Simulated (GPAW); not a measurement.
Crystal: TiSe2.

```
Se Ti
1.0
     3.53600    0.00000    0.00000
    -1.76800    3.06227    0.00000
     0.00000    0.00000    6.00400
Se Ti
2 1
Direct
  0.66667 0.33333 0.74480
  0.33333 0.66667 0.25520
  0.00000 0.00000 0.00000
```

| Item | Value |
| --- | --- |
| Program | GPAW 26.7.0 |
| Task | relaxation of cell and atoms |
| Functional | PBEsol |
| Dispersion | D4 |
| Potentials or basis | PAW data sets generated in the run's folder for this functional |
| Cutoff | 600 eV |
| Basis | pw |
| k mesh | 6 × 6 × 3 |
| Occupations | fermi-dirac, width 0.05 eV |
| Spin | no spin polarisation |

At the start: pressure -3.7 GPa; volume 21.67 Å³/atom.

Q: How do energy, volume and symmetry change on relaxing?

A: Over 10 steps the energy falls by 18.1 meV/atom and the volume is 19.87 Å³/atom (-8.3 %); space group P-3m1 (No. 164, to 0.05 Å).

The path:
```tsv
step	energy change (eV)	largest force (eV/Å)	pressure (GPa)	volume (Å³)
1	0.0000	0.0391	-3.68	65.01
2	-0.0098	0.0313	-3.11	64.55
3	-0.0336	0.3770	0.14	62.03
4	-0.0373	0.3467	0.21	61.78
5	-0.0485	0.0311	-0.06	60.55
6	-0.0490	0.0250	-0.17	60.62
7	-0.0522	0.0131	-0.65	60.69
8	-0.0539	0.0310	-0.68	60.35
9	-0.0543	0.0228	-0.32	59.80
10	-0.0542	0.0045	-0.06	59.61
```

Final structure:
```cif
data_structure
_symmetry_space_group_name_H-M 'P 1'
_symmetry_Int_Tables_number 1
_cell_length_a 3.4480
_cell_length_b 3.4480
_cell_length_c 5.7898
_cell_angle_alpha 90.000
_cell_angle_beta 90.000
_cell_angle_gamma 120.000
_cell_volume 59.61
loop_
_atom_site_label
_atom_site_type_symbol
_atom_site_fract_x
_atom_site_fract_y
_atom_site_fract_z
_atom_site_occupancy
Se1 Se 0.66667 0.33333 0.73228 1
Se2 Se 0.33333 0.66667 0.26772 1
Ti1 Ti 0.00000 0.00000 0.00000 1
```

Caveat: the real-space grid changes only in steps as the cell moves.

Timing: the PBEsol+D4 cell relaxation behind this (3 atoms in its input) took 4.3 min of wall time on one thread of Arm Neoverse V1. The host was shared with other jobs, which can slow a run.
